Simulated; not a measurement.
The structure is an experimental refinement, used without relaxation.

KBiS₂: DFT, PBE, all-electron LAPW, scalar-relativistic.

```yaml
crystal:
  lattice:
    - [2.0643987687, 1.1918811848, 7.36347]
    - [-2.0643987687, 1.1918811848, 7.36347]
    - [0.0, -2.3837623696, 7.36347]
  atoms:
    - { symbol: K, position: [0.5, 0.5, 0.5] }
    - { symbol: Bi, position: [0.0, 0.0, 0.0] }
    - { symbol: S, position: [0.73773, 0.73773, 0.73773] }
    - { symbol: S, position: [0.26227, 0.26227, 0.26227] }
kpoints:
  mp_grid: { grid: [7, 7, 7] }
  band_path:
    path:
      - [0.0, 0.0, 0.0]
      - [0.5, 0.5, 0.5]
      - [0.815866683, 0.184133317, 0.5]
      - [0.5, -0.184133317, 0.184133317]
      - [0.5, 0.0, 0.0]
      - [0.0, 0.0, 0.0]
      - [0.3420666585, -0.3420666585, 0.0]
      - [0.6579333415, 0.0, 0.3420666585]
      - [0.5, 0.0, 0.5]
    npoints: 8
scf:
  occupations: { method: fermi_dirac, width: 0.03 }
hamiltonian:
  xc: pbe
  pseudopotentials: { kind: all_electron, lapw: { basis_error: 0.0005 } }
output:
  forces: true
  stress: true
  eigenvalues: true
  populations: true
  dos: { projected: true, de: 0.2, e_range: [-14, 8] }
```

Output:

```
K: projections on atomic orbitals take those of the free atom 1s2 2s2 2p6 3s2 3p6 4s1, of charge +0.00 (hamiltonian.pseudopotentials.projection_atoms)
Bi: projections on atomic orbitals take those of the free atom 1s2 2s2 2p6 3s2 3p6 3d10 4s2 4p6 4d10 4f14 5s2 5p6 5d10 6s2 6p3, of charge +0.00 (hamiltonian.pseudopotentials.projection_atoms)
S: projections on atomic orbitals take those of the free atom 1s2 2s2 2p6 3s2 3p4, of charge +0.00 (hamiltonian.pseudopotentials.projection_atoms)
LAPW: plane waves up to 7.372 Å⁻¹, error target 5.0e-4 eV per atom; small_component_spin mean_spin; S in spheres of 1.254 Å, 14 of its electrons in bands, Dirac shells []; K in spheres of 1.600 Å, 9 of its electrons in bands, Dirac shells []; Bi in spheres of 1.600 Å, 37 of its electrons in bands, Dirac shells []
Engine: dft
Pseudopotentials: kind: all_electron
Pseudopotential: K, LAPW, valence charge 9, Koelling and Harmon's equation, gaussian nucleus
Pseudopotential: Bi, LAPW, valence charge 37, Koelling and Harmon's equation, gaussian nucleus
Pseudopotential: S, LAPW, valence charge 14, Koelling and Harmon's equation, gaussian nucleus
Functional definition: PBE
  parameter kappa = 0.804
  parameter beta = 0.06672455060314922
  exchange = pbe_x(kappa = kappa, mu = beta*pi^2/3)
  correlation = pbe_c(beta = beta)
Crystal: 4 atoms, lattice volume = 108.708 Å³
Basis set: ecut = 207.03901253091314 eV, 737 PW (Γ), FFT grids on a1−a3, a2−a3, a3, exchange–correlation at level 2
Bands: 45, of which v1, the nominal top of the filled ones, is band 37 counted from 1 (36 counted from 0)
Symmetry: 12 space group operations
Space group: R-3m (ITA 166), of the structure as read, at distance tolerance 4.8e-5 Å
k-points: 44 of 343
Non-local potential: K, projectors of the file, none
Non-local potential: Bi, projectors of the file, none
Non-local potential: S, projectors of the file, none
Initial density: superposition of atomic densities (chi_scale 0.1, normalization cell, long waves kept (reshape's long-wave potential 0.07 eV rms))
Initial wavefunctions: plane waves of lowest kinetic energy (no species holds an atomic orbital)
Functional: x = pbe(κ = 0.804, μ = 0.2195149727645171), c = pbe(β = 0.06672455060314922)
iter 1 solved again at ethr=5.81e-3 eV; its pass at ethr=1.00e-1 eV (dr2=4.30e0 eV) is discarded
SCF iter   1: F=—  HF=-623820.496789 eV  |F-HF|=—  |Δ(HF+E_count)|=         —  Δρ=3.84e-2  dr2=4.30e0  ethr=5.81e-3  ⟨swp⟩=2.0  Hψ=12698  notcnv=0
preconditioner: auto → Resta (q_TF=auto, 2.559 Å⁻¹)  ε∞=2.6  [insulator: Δε(μ)=2.375 eV  Ē_g=16.576 eV  σ=0.030 eV  W_gap=1.00  n_scr=28 (ndim 8)  ℏωp=20.8 eV  f_vac=0.087  D(μ)=0.00/eV (n_scr^D=0)  ε∞_Penn≈2.6]
iter 2 solved again at ethr=2.47e-4 eV; its pass at ethr=5.81e-3 eV (dr2=1.83e-1 eV) is discarded
SCF iter   2: F=—  HF=-623819.158948 eV  |F-HF|=—  |Δ(HF+E_count)|=    1.34e0  Δρ=9.66e-3  dr2=1.83e-1  ethr=2.47e-4  ⟨swp⟩=2.3  Hψ=10357  notcnv=0
SCF iter   3: F=—  HF=-623819.163344 eV  |F-HF|=—  |Δ(HF+E_count)|=         —  Δρ=6.77e-3  dr2=1.02e-1  ethr=2.47e-4  ⟨swp⟩=2.0  Hψ=6331  notcnv=0
the basis was enlarged: its passes take 382.2 KiB over the memory plan, 1 of 1 planned eigensolver slots
SCF iter   4: F=—  HF=-623819.181420 eV  |F-HF|=—  |Δ(HF+E_count)|=   1.81e-2  Δρ=1.13e-3  dr2=2.75e-3  ethr=1.38e-4  ⟨swp⟩=2.9  Hψ=6139  notcnv=0
SCF iter   5: F=—  HF=-623819.178632 eV  |F-HF|=—  |Δ(HF+E_count)|=   2.79e-3  Δρ=4.46e-4  dr2=2.35e-4  ethr=3.72e-6  ⟨swp⟩=3.0  Hψ=6271  notcnv=0
SCF iter   6: F=—  HF=-623819.179022 eV  |F-HF|=—  |Δ(HF+E_count)|=   3.89e-4  Δρ=1.49e-4  dr2=3.44e-5  ethr=3.17e-7  ⟨swp⟩=3.0  Hψ=6383  notcnv=0
SCF iter   7: F=—  HF=-623819.179122 eV  |F-HF|=—  |Δ(HF+E_count)|=   1.01e-4  Δρ=5.11e-5  dr2=4.24e-6  ethr=4.65e-8  ⟨swp⟩=3.0  Hψ=6392  notcnv=0
SCF iter   8: F=—  HF=-623819.179132 eV  |F-HF|=—  |Δ(HF+E_count)|=   9.60e-6  Δρ=1.18e-5  dr2=4.33e-7  ethr=5.72e-9  ⟨swp⟩=3.0  Hψ=6378  notcnv=0
SCF iter   9: F=-623819.179132 eV  HF=-623819.179132 eV  |F-HF|=5.47e-9  |Δ(HF+E_count)|=   6.85e-7  Δρ=3.26e-6  dr2=3.50e-8  ethr=5.85e-10  ⟨swp⟩=3.0  Hψ=6387  notcnv=0
SCF 1 converged in 9 iterations: F = -623819.179132 eV  dr2 = 3.50e-8
NSCF: frozen V_eff on 65 k-points
SCF converged after 9 iterations
Free energy (F): -623819.179132 eV
Harris-Foulkes:  -623819.179132 eV  (|F-HF|=5.47e-9)
Internal energy: -623819.179132 eV  (E = F + TS)
E sigma→0 (E₀):  -623819.179132 eV
Fermi energy:    8.186283 eV
--- Per-component energies (eV) ---
  E_band       = -5411.935418
  E_kinetic    = 716357.753667
  E_xc         = -13112.627414
  E_electrostatic = -1327064.305385  (all electrons and nuclei)
  E_smearing   = -0.000000  (= −TS)
  E_closure    = 0.000000  (closes the sum)
  E_atoms      = -623802.863604  (free atoms, spherical and without spin; not in F)
  Σ components = -623819.179132   (vs F -623819.179132, Δ=0.00e0)
  Basis errors (estimates in eV, not in F): energy 1.7e-4 per atom: plane waves 1.5e-4 (8.5e-5 summed), levels above the bands 1.7e-105, relativity 1.2e-8, radial functions 1.8e-5, core shells 4.6e-7; eigenvalues (radial functions only) 6.5e-6; not estimated: angular momenta, meshes, grids; target (lapw.basis_error) 5.0e-4; muffin-tin radii S 1.254 Å, K 1.600 Å, Bi 1.600 Å
--- Forces (eV/Å), atoms counted from 1 ---
  atom   1  K      0.00000000    -0.00000000     0.00000000
  atom   2  Bi     0.00000000     0.00000000     0.00000000
  atom   3  S      0.00000000     0.00000000     0.04882143
  atom   4  S      0.00000000    -0.00000000    -0.04882143
  max |Σ_I F_I| component: 1.48e-31 eV/Å
--- Stress (GPa, compression-positive) ---
        1.084944       0.000000       0.000000
        0.000000       1.084944       0.000000
        0.000000       0.000000       1.188395
  P = ⅓ Tr σ = 1.1194 GPa (11.194 kbar)
--- Band table (eV; the first three rows and the last of 44) ---
  k-point 0: bands = ["-196.6320", "-196.6320", "-145.2127", "-141.4103", "-141.4103", "-141.4103", "-141.4103", "-141.3997", "-141.3997", "-140.3390", "-140.3361", "-140.3361", "-140.3345", "-140.3330", "-140.3330", "-140.3325", "-83.4840", "-83.4739", "-83.4739", "-21.5976", "-14.8686", "-14.8555", "-14.8555", "-14.8471", "-14.8471", "-5.6082", "-5.3220", "-5.0512", "-5.0512", "-3.5047", "-0.3593", "6.2425", "6.2425", "6.3779", "6.5285", "6.6637", "6.6637", "9.0269", "10.4915", "10.4915", "12.4420", "13.9702", "14.2563", "14.2563", "15.2906"]
  k-point 1: bands = ["-196.6320", "-196.6320", "-145.2127", "-141.4103", "-141.4103", "-141.4103", "-141.4103", "-141.3997", "-141.3997", "-140.3390", "-140.3361", "-140.3361", "-140.3345", "-140.3330", "-140.3330", "-140.3325", "-83.4840", "-83.4739", "-83.4739", "-21.5945", "-14.8663", "-14.8568", "-14.8504", "-14.8502", "-14.8477", "-5.4838", "-5.2706", "-5.0603", "-5.0441", "-3.4817", "-0.5601", "5.1720", "5.8475", "5.9261", "6.5294", "6.7788", "7.2816", "9.6522", "10.3254", "10.7510", "12.8302", "13.8283", "14.4592", "14.6682", "15.0043"]
  k-point 2: bands = ["-196.6320", "-196.6320", "-145.2127", "-141.4103", "-141.4103", "-141.4103", "-141.4103", "-141.3997", "-141.3997", "-140.3390", "-140.3361", "-140.3361", "-140.3345", "-140.3330", "-140.3330", "-140.3325", "-83.4840", "-83.4739", "-83.4739", "-21.5876", "-14.8686", "-14.8591", "-14.8505", "-14.8496", "-14.8382", "-5.3255", "-5.2006", "-5.0808", "-4.7626", "-3.4271", "-1.1735", "4.2771", "5.2052", "5.2987", "6.4180", "6.7746", "7.2173", "9.9899", "11.1784", "11.4707", "12.8651", "13.6296", "14.3644", "15.1444", "15.6315"]
  k-point 43: bands = ["-196.6320", "-196.6320", "-145.2127", "-141.4103", "-141.4103", "-141.4103", "-141.4103", "-141.3997", "-141.3997", "-140.3390", "-140.3361", "-140.3361", "-140.3345", "-140.3330", "-140.3330", "-140.3325", "-83.4840", "-83.4739", "-83.4739", "-21.5945", "-14.8663", "-14.8568", "-14.8504", "-14.8502", "-14.8477", "-5.7042", "-5.1177", "-5.0604", "-4.8055", "-3.7145", "-0.4786", "5.3566", "5.8579", "5.9462", "6.1187", "6.7688", "7.3319", "9.6456", "10.6997", "10.7039", "12.4735", "13.7069", "14.6489", "14.9392", "15.5299"]
--- Löwdin populations: 4 sites ---
  site symbol       q [e]
     0      K     18.2910
     1     Bi     82.1608
     2      S     16.7010
     3      S     16.7010
  spilling = 0.001090 (of n_electrons = 134.000000)
```

populations.tsv:

```
# site	symbol	l	j	q
# orbitals = lowdin
# n_electrons = 134.000000
# spilling = 0.001090
# projection_atom_K: 1s2 2s2 2p6 3s2 3p6 4s1
# projection_atom_Bi: 1s2 2s2 2p6 3s2 3p6 3d10 4s2 4p6 4d10 4f14 5s2 5p6 5d10 6s2 6p3
# projection_atom_S: 1s2 2s2 2p6 3s2 3p4
0	K	0_1S	-	1.999991
0	K	0_2S	-	1.999408
0	K	0_3S	-	1.980460
0	K	0_4S	-	0.322209
0	K	1_2P	-	5.999988
0	K	1_3P	-	5.988993
1	Bi	0_1S	-	2.000000
1	Bi	0_2S	-	1.999999
1	Bi	0_3S	-	1.999986
1	Bi	0_4S	-	1.999867
1	Bi	0_5S	-	1.998563
1	Bi	0_6S	-	1.968750
1	Bi	1_2P	-	6.000000
1	Bi	1_3P	-	6.000000
1	Bi	1_4P	-	5.999977
1	Bi	1_5P	-	5.998019
1	Bi	1_6P	-	2.196593
1	Bi	2_3D	-	10.000000
1	Bi	2_4D	-	10.000000
1	Bi	2_5D	-	9.999096
1	Bi	3_4F	-	14.000000
2	S	0_1S	-	1.999958
2	S	0_2S	-	1.996988
2	S	0_3S	-	1.833540
2	S	1_2P	-	5.999704
2	S	1_3P	-	4.870843
3	S	0_1S	-	1.999958
3	S	0_2S	-	1.996988
3	S	0_3S	-	1.833540
3	S	1_2P	-	5.999704
3	S	1_3P	-	4.870843
```

Timing: the run behind this (4 atoms in its input) took 20 s of wall time on one thread (processor not recorded). The program was a development build.
